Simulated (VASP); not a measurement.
# MgTe (P6_3mc) in VASP: a series of runs, part 3 of 3

VASP 6.6.1.

## 4. Optical spectrum, PBEsol

Input file INCAR:

```
ALGO     = Fast           # electronic algorithm
CSHIFT   = 0.05         
EDIFF    = 1E-6           # SCF threshold, eV
ENCUT    = 520            # plane-wave cutoff, eV
GGA      = PS             # functional
ISIF     = 2              # what is computed and relaxed
ISMEAR   = 0              # smearing method
LASPH    = T              # aspherical terms in the spheres
LCHARG   = F              # write CHGCAR
LOPTICS  = T              # frequency-dependent dielectric function
LREAL    = F              # projectors in reciprocal space
LWAVE    = F              # write WAVECAR
NBANDS   = 40             # bands
NEDOS    = 1000           # points of the DOS
NELM     = 60             # most SCF steps
PREC     = Accurate       # precision mode
SIGMA    = 0.02           # smearing width, eV
```

Input file KPOINTS:

```
k-points
0
Gamma
  7 7 4
```

Input file POSCAR:

```
MgTe
1.0
    4.5200000000      0.0000000000      0.0000000000
   -2.2600000000      3.9144348251      0.0000000000
    0.0000000000      0.0000000000      7.3300000000
Te Mg
2 2
Direct
    0.6666666667      0.3333333333      0.8850000000
    0.3333333333      0.6666666667      0.3850000000
    0.6666666667      0.3333333333      0.5000000000
    0.3333333333      0.6666666667      0.0000000000
```

Potentials or basis: VASP PAW PBE potentials, release 64 (Te, Mg).

Started as:

```sh
$ cat potpaw_PBE.64/Te/POTCAR potpaw_PBE.64/Mg/POTCAR > POTCAR
$ mpirun -np 1 vasp_std > vasp.out
```

OUTCAR:

```text
EDIFF = 1E-6
   ENCUT = 520
   GGA = PS
   ISIF = 2
   ISMEAR = 0
   LASPH = T
   LREAL = F
   NELM = 60
   PREC = Accurate

 ion  position               nearest neighbor table
   1  0.667  0.333  0.885-   4 2.74   4 2.74   4 2.74   3 2.82
   2  0.333  0.667  0.385-   3 2.74   3 2.74   3 2.74   4 2.82
   3  0.667  0.333  0.500-   2 2.74   2 2.74   2 2.74   1 2.82
   4  0.333  0.667  0.000-   1 2.74   1 2.74   1 2.74   2 2.82

  LATTYP: Found a hexagonal cell.
 ALAT       =     4.5200000000
 C/A-ratio  =     1.6216814159

  Lattice vectors:

 A1 = (   4.5200000000,   0.0000000000,   0.0000000000)
 A2 = (  -2.2600000000,   3.9144348251,   0.0000000000)
 A3 = (   0.0000000000,   0.0000000000,   7.3300000000)

Analysis of symmetry for initial positions (statically):
=====================================================================
 Subroutine PRICEL returns:
 Original cell was already a primitive cell.

 Routine SETGRP: Setting up the symmetry group for a
 hexagonal supercell.

 Subroutine GETGRP returns: Found 12 space group operations
 (whereof  6 operations were pure point group operations)
 out of a pool of 24 trial point group operations.

The static configuration has the point symmetry C_3v.
 The point group associated with its full space group is C_6v.

Analysis of symmetry for dynamics (positions and initial velocities):
=====================================================================
 Subroutine PRICEL returns:
 Original cell was already a primitive cell.

 Routine SETGRP: Setting up the symmetry group for a
 hexagonal supercell.

 Subroutine GETGRP returns: Found 12 space group operations
 (whereof  6 operations were pure point group operations)
 out of a pool of 24 trial point group operations.

The dynamic configuration has the point symmetry C_3v.
 The point group associated with its full space group is C_6v.

 Subroutine INISYM returns: Found 12 space group operations
 (whereof  6 operations are pure point group operations),
 and found     1 'primitive' translations

----------------------------------------------------------------------------------------

                                     Primitive cell

  volume of cell :     129.6915

  direct lattice vectors                    reciprocal lattice vectors
     4.520000000  0.000000000  0.000000000     0.221238938  0.127732360  0.000000000
    -2.260000000  3.914434825  0.000000000     0.000000000  0.255464721  0.000000000
[... 143 lines left out ...]
 fundamental gap:      2.4353089586
 Fermi energy:         2.3056333772

 k-point     1 :       0.0000    0.0000    0.0000
  band No.  band energies     occupation
      1      -8.2931      2.00000
      2      -7.6350      2.00000
      3      -1.2534      2.00000
      4       1.5365      2.00000
      5       1.5365      2.00000
      6       2.0431      2.00000
[... 528 lines left out ...]
      6       0.1401      2.00000
[... 12 lines left out ...]
     19      12.8003      0.00000
     20      12.8003      0.00000
 [bands above 20 left out]

------------------------ aborting loop because EDIFF is reached ----------------------------------------

  FORCE on cell =-STRESS in cart. coord.  units (eV):
  Direction    XX          YY          ZZ          XY          YZ          ZX
  --------------------------------------------------------------------------------------
  -------------------------------------------------------------------------------------
  Total        1.3610014      1.3610014      0.2474178      0.0000000      0.0000000      0.0000000
  in kB       16.8134822     16.8134822      3.0565396      0.0000000      0.0000000      0.0000000
  external PRESSURE =      12.2278347 kB  Pullay stress =       0.0000000 kB

 VOLUME and BASIS-vectors are now :
 -----------------------------------------------------------------------------
  energy-cutoff  :      520.00
  volume of cell :      129.69
      direct lattice vectors                 reciprocal lattice vectors
     4.520000000  0.000000000  0.000000000     0.221238938  0.127732360  0.000000000
    -2.260000000  3.914434825  0.000000000     0.000000000  0.255464721  0.000000000
     0.000000000  0.000000000  7.330000000     0.000000000  0.000000000  0.136425648

 POSITION                                       TOTAL-FORCE (eV/Angst)
 -----------------------------------------------------------------------------------
      2.26000      1.30481      6.48705        -0.000000      0.000000     -0.227141
     -0.00000      2.60962      2.82205         0.000000     -0.000000     -0.227141
      2.26000      1.30481      3.66500        -0.000000     -0.000000      0.227141
     -0.00000      2.60962      0.00000         0.000000      0.000000      0.227141
 -----------------------------------------------------------------------------------
    total drift:                               -0.000000     -0.000000      0.000277

  FREE ENERGIE OF THE ION-ELECTRON SYSTEM (eV)
  ---------------------------------------------------
  free  energy   TOTEN  =       -13.7645873958 eV

  energy  without entropy=      -13.7645873958  energy(sigma->0) =      -13.76458740

 electrical conductivity sigma (Mega S m-1) (frequency dependency in vasprun.xml)
  --------------------------------------------------------------------------------------
       0.000       0.000       0.000
      -0.000       0.000       0.000
       0.000       0.000       0.000

  frequency dependent IMAGINARY DIELECTRIC FUNCTION (independent particle, no local field effects) density-density
     E(ev)      X         Y         Z        XY        YZ        ZX
  --------------------------------------------------------------------------------------------------------------
     0.00000     0.00000     0.00000     0.00000     0.00000     0.00000     0.00000
     0.37834     0.00846     0.00846     0.00909     0.00000    -0.00000    -0.00000
     0.75668     0.01776     0.01776     0.01919    -0.00000    -0.00000    -0.00000
     1.13501     0.02905     0.02905     0.03173    -0.00000    -0.00000    -0.00000
     1.51335     0.04440     0.04440     0.04972    -0.00000    -0.00000    -0.00000
     1.89169     0.06933     0.06933     0.08400    -0.00000    -0.00000    -0.00000
[... 92 lines left out ...]
    37.07712     0.00038     0.00038     0.00038     0.00000     0.00000     0.00000
    37.45546     0.00037     0.00037     0.00036     0.00000     0.00000     0.00000

  frequency dependent      REAL DIELECTRIC FUNCTION (independent particle, no local field effects) density-density
     E(ev)        X           Y           Z          XY          YZ          ZX
  --------------------------------------------------------------------------------------------------------------
     0.00000     6.16878     6.16878     6.27562     0.00000     0.00000     0.00000
     0.37834     6.20052     6.20052     6.30971    -0.00000     0.00000     0.00000
     0.75668     6.29885     6.29885     6.41564    -0.00000     0.00000     0.00000
     1.13501     6.47410     6.47410     6.60594    -0.00000     0.00000     0.00000
     1.51335     6.74813     6.74813     6.90861    -0.00000     0.00000     0.00000
     1.89169     7.16812     7.16812     7.39443    -0.00000     0.00000     0.00000
[... 92 lines left out ...]
    37.07712     0.86763     0.86763     0.86863     0.00000    -0.00000     0.00000
    37.45546     0.87045     0.87045     0.87142     0.00000    -0.00000     0.00000

  frequency dependent IMAGINARY DIELECTRIC FUNCTION (independent particle, no local field effects) current-current
     E(ev)      X         Y         Z        XY        YZ        ZX
  --------------------------------------------------------------------------------------------------------------
     0.00000    13.66306    13.66306    13.94520    -0.00000    -0.00000    -0.00000
     0.37834     1.38299     1.38299     1.41245    -0.00000    -0.00000    -0.00000
     0.75668     0.71802     0.71802     0.73487    -0.00000    -0.00000    -0.00000
     1.13501     0.51133     0.51133     0.52561    -0.00000    -0.00000    -0.00000
     1.51335     0.42422     0.42422     0.44014    -0.00000    -0.00000    -0.00000
     1.89169     0.39540     0.39540     0.42205    -0.00000    -0.00000    -0.00000
[... 92 lines left out ...]
    37.07712     0.00002     0.00002     0.00002     0.00000     0.00000     0.00000
    37.45546     0.00002     0.00002     0.00002     0.00000     0.00000     0.00000

  frequency dependent      REAL DIELECTRIC FUNCTION (independent particle, no local field effects) current-current
     E(ev)        X           Y           Z          XY          YZ          ZX
  --------------------------------------------------------------------------------------------------------------
     0.00000     6.16674     6.16674     6.27330    -0.00000     0.00000     0.00000
     0.37834     6.19813     6.19813     6.30701    -0.00000     0.00000     0.00000
     0.75668     6.29635     6.29635     6.41281    -0.00000     0.00000     0.00000
     1.13501     6.47140     6.47140     6.60286    -0.00000     0.00000     0.00000
     1.51335     6.74508     6.74508     6.90508    -0.00000     0.00000     0.00000
     1.89169     7.16440     7.16440     7.38985    -0.00000     0.00000     0.00000
[... 92 lines left out ...]
    37.07712     0.86764     0.86764     0.86864     0.00000    -0.00000    -0.00000
    37.45546     0.87045     0.87045     0.87143     0.00000    -0.00000    -0.00000
```

It took 66 s on 1 thread of Intel Xeon Platinum 8488C (Sapphire Rapids), shared host; peak memory 0.35 GiB.

Results:

| Property | Result |
| --- | --- |
| Free energy | -13.7646 eV |
| Pressure | 1.2 GPa |
| Largest force | 0.227 eV/Å |
| Band gap on the k mesh | 2.44 eV, direct |

Forces in eV/Å, atoms in the order of the input:
```
Te   0.000  0.000 -0.227
Te   0.000  0.000 -0.227
Mg   0.000  0.000  0.227
Mg   0.000  0.000  0.227
```

Stress tensor (GPa, compression positive):
```
1.68 0.00 0.00
0.00 1.68 0.00
0.00 0.00 0.31
```

Levels at points of the mesh, in eV from the valence-band top:
| k point | band 5 | band 6 | band 7 | band 8 | band 9 | band 10 | band 11 | band 12 |
| --- | --- | --- | --- | --- | --- | --- | --- | --- |
| (0.00, 0.00, 0.00) | -0.66 | -0.15 | -0.15 | 0.00 | 2.44 | 2.83 | 5.15 | 5.15 |
| (0.00, 0.00, 0.50) | -0.42 | -0.42 | -0.42 | -0.42 | 3.37 | 3.37 | 5.40 | 5.40 |

Dielectric function (mean over the directions given):
| energy (eV) | real part | imaginary part |
| --- | --- | --- |
| 0.30 | 6.23 | 0.01 |
| 0.76 | 6.34 | 0.02 |
| 1.29 | 6.62 | 0.04 |
| 1.82 | 7.14 | 0.07 |
| 2.27 | 8.07 | 0.20 |
| 2.80 | 8.65 | 0.29 |
| 3.33 | 11.86 | 3.58 |
| 3.78 | 13.26 | 7.41 |
| 4.31 | 10.72 | 25.34 |
| 4.84 | 0.66 | 7.06 |
| 5.30 | 0.82 | 11.43 |
| 5.83 | -3.81 | 11.09 |
| 6.36 | -3.29 | 7.70 |
| 6.81 | -4.10 | 6.22 |
| 7.34 | -2.91 | 2.79 |
| 7.87 | -3.12 | 3.39 |
| 8.32 | -2.78 | 3.02 |
| 8.85 | -1.89 | 1.23 |
| 9.38 | -2.02 | 1.44 |
| 9.84 | -1.16 | 1.09 |
| 10.37 | -1.12 | 0.60 |
| 10.90 | -1.02 | 0.63 |
| 11.35 | -0.57 | 0.51 |
| 11.88 | -0.38 | 0.32 |
| 12.41 | -0.17 | 0.45 |
| 12.86 | -0.13 | 0.55 |
| 13.39 | -0.09 | 0.42 |
| 13.92 | -0.08 | 0.29 |
| 14.38 | 0.00 | 0.27 |
| 14.91 | 0.16 | 0.32 |
| 15.44 | 0.08 | 0.31 |
| 15.89 | 0.17 | 0.27 |
| 16.42 | 0.18 | 0.31 |
| 16.95 | 0.23 | 0.20 |
| 17.40 | 0.30 | 0.16 |
| 17.93 | 0.31 | 0.11 |
| 18.46 | 0.38 | 0.16 |
| 18.92 | 0.33 | 0.13 |
| 19.45 | 0.40 | 0.10 |
| 19.98 | 0.44 | 0.09 |

Caveat: spectra need much finer meshes, so this one isn't converged; independent-particle spectra lack excitons; the PAW data sets were made with another functional, which shifts forces and pressure a little; spin-orbit coupling is left out, which moves the levels of the heavy elements. A hybrid or GW would open this gap; PBEsol tends to underestimate it.

## 5. Overview

| task | level | spin | k mesh | smearing | gap on the mesh (eV) | pressure (GPa) | largest force (eV/Å) |
| --- | --- | --- | --- | --- | --- | --- | --- |
| band structure | r2SCAN | SOC, no magnetisation | 5 × 5 × 3 | fermi-dirac 0.05 eV | - | 1.7 | 0.24 |
| Born charges and dielectric tensor | PBEsol | off | 7 × 7 × 4 | gaussian 0.02 eV | 2.44 | - | - |
| optical spectrum | PBEsol | off | 7 × 7 × 4 | gaussian 0.02 eV | 2.44 | 1.2 | 0.23 |

Alike in all rows: potentials or basis VASP PAW PBE potentials, release 64 (Te, Mg); cell as given; cutoff (eV) 520.

Caveats: the PAW data sets were made with another functional, which shifts forces and pressure a little; spin-orbit coupling is left out, which moves the levels of the heavy elements (some runs); spectra need much finer meshes, so this one isn't converged (some runs); independent-particle spectra lack excitons (some runs).

Absolute energies hang on the potentials; compare differences alone.
